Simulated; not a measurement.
# Polymorphs of Lu2SiO5

Method: DFT PBE, scalar-relativistic, plane waves, PAW. All cells share a 420 eV cutoff and Γ-centred k meshes spaced at most about 0.3 Å⁻¹ (2π included). No spin polarisation.

Energies over the elements count from the elements' standard structures at the same level (O₂ as a molecule), with no fitted energy shifts.

Temperature and zero-point effects are left out. The comparison covers the computed candidates alone. Kohn–Sham gaps at this level usually fall short of measured ones.

Invented guesses and database cells were relaxed alike, and ends that match in structure were merged. ΔE counts from the first row. Coordination counts O atoms around Lu and Si (those within 1.25 times the shortest such distance or 1.15 times the sum of covalent radii, 1.27 where that leaves under three; a plus sign parts nearer from farther groups; a slash parts the counts of unlike sites). The ends were matched against large subsets of the Crystallography Open Database and the Materials Project, so a missing match doesn't prove that a structure is unreported.

| # | reached from | type and space group | atoms | Å³/atom | coordination | ΔE (meV/atom) | gap on mesh (eV) | in databases |
| --- | --- | --- | --- | --- | --- | --- | --- | --- |
| 1 | a Materials Project cell | C2/c (No. 15) | 32 | 13.3 | Lu 6/6+1, Si 4 | 0 | 4.41 | Materials Project, matches COD |
| 2 | a cell proposed by chemical analogy | Cmc2_1 (No. 36) | 16 | 13.1 | Lu 6, Si 4 | 120 | 3.61 | no match |
| 3 | a cell proposed by chemical analogy | C2/m (No. 12) | 16 | 12.5 | Lu 5/6, Si 4+1 | 122 | 3.92 | no match |
| 4 | a cell proposed by chemical analogy | Cmcm (No. 63) | 16 | 13.0 | Lu 6, Si 4+2 | 259 | 3.66 | no match |

The lowest: Space group C2/c (No. 15), monoclinic, a = 14.343 Å, b = 6.723 Å, c = 10.377 Å, β = 122.0°. Lu on its first site is surrounded by 6 O at 2.17–2.29 Å; Lu on its second site has 6 O at 2.16–2.37 Å, 1 O at 2.76 Å and 1 Si at 3.15 Å; Si is surrounded by 4 O at 1.63–1.66 Å, 2 Lu at 3.15–3.30 Å and 1 O at 3.31 Å; O on its first site has 4 Lu at 2.16–2.37 Å; O on its second site has 1 Si at 1.64 Å and 2 Lu at 2.24–2.25 Å; 3 more sites not described. Its energy over the elements is −3.306 eV/atom. It is a structure that the Crystallography Open Database (COD) lists.

```cif
data_structure
_symmetry_space_group_name_H-M 'P 1'
_symmetry_Int_Tables_number 1
_cell_length_a 7.9202
_cell_length_b 7.9202
_cell_length_c 10.3773
_cell_angle_alpha 118.644
_cell_angle_beta 118.644
_cell_angle_gamma 50.229
_cell_volume 424.46
loop_
_atom_site_label
_atom_site_type_symbol
_atom_site_fract_x
_atom_site_fract_y
_atom_site_fract_z
_atom_site_occupancy
Lu1 Lu 0.75888 0.52510 0.33960 1
Lu2 Lu 0.47490 0.24112 0.16040 1
Lu3 Lu 0.24112 0.47490 0.66040 1
Lu4 Lu 0.52510 0.75888 0.83960 1
Lu5 Lu 0.78238 0.29524 0.97208 1
Lu6 Lu 0.70476 0.21762 0.52792 1
Lu7 Lu 0.21762 0.70476 0.02791 1
Lu8 Lu 0.29524 0.78238 0.47208 1
Si1 Si 0.72580 0.90975 0.69424 1
Si2 Si 0.09026 0.27420 0.80576 1
Si3 Si 0.27420 0.09026 0.30576 1
Si4 Si 0.90975 0.72580 0.19424 1
O1 O 0.61028 0.42189 0.39537 1
O2 O 0.57811 0.38972 0.10463 1
O3 O 0.38972 0.57811 0.60463 1
O4 O 0.42189 0.61028 0.89537 1
O5 O 0.87447 0.72055 0.56815 1
O6 O 0.27945 0.12553 0.93185 1
O7 O 0.12553 0.27945 0.43185 1
O8 O 0.72055 0.87447 0.06815 1
O9 O 0.55098 0.85280 0.67923 1
O10 O 0.14720 0.44902 0.82077 1
O11 O 0.44902 0.14720 0.32077 1
O12 O 0.85280 0.55098 0.17923 1
O13 O 0.92654 0.89593 0.36528 1
O14 O 0.10407 0.07346 0.13472 1
O15 O 0.07346 0.10407 0.63472 1
O16 O 0.89593 0.92654 0.86528 1
O17 O 0.16333 0.59071 0.16804 1
O18 O 0.40929 0.83667 0.33196 1
O19 O 0.83667 0.40929 0.83196 1
O20 O 0.59071 0.16333 0.66804 1
```

The second: Space group Cmc2_1 (No. 36), orthorhombic, a = 14.822 Å, b = 5.279 Å, c = 5.363 Å. Lu has 6 O at 2.14–2.35 Å, 1 O at 2.97 Å and 1 Si at 3.27 Å; Si is surrounded by 4 O at 1.61–1.73 Å and 2 Lu at 3.27 Å; O on a site of symmetry m is surrounded by 2 Si at 1.69–1.73 Å; around O on a site of symmetry 1 lie 1 Si at 1.61 Å and 2 Lu at 2.32–2.35 Å; 1 more site not described. Counting O atoms around Lu and Si, the first has Lu 6/6+1, Si 4 and the second has Lu 6, Si 4. Cells relaxed within their symmetry can be saddle points. Some candidate types were left out of the draw beforehand, so a known form may be missing.
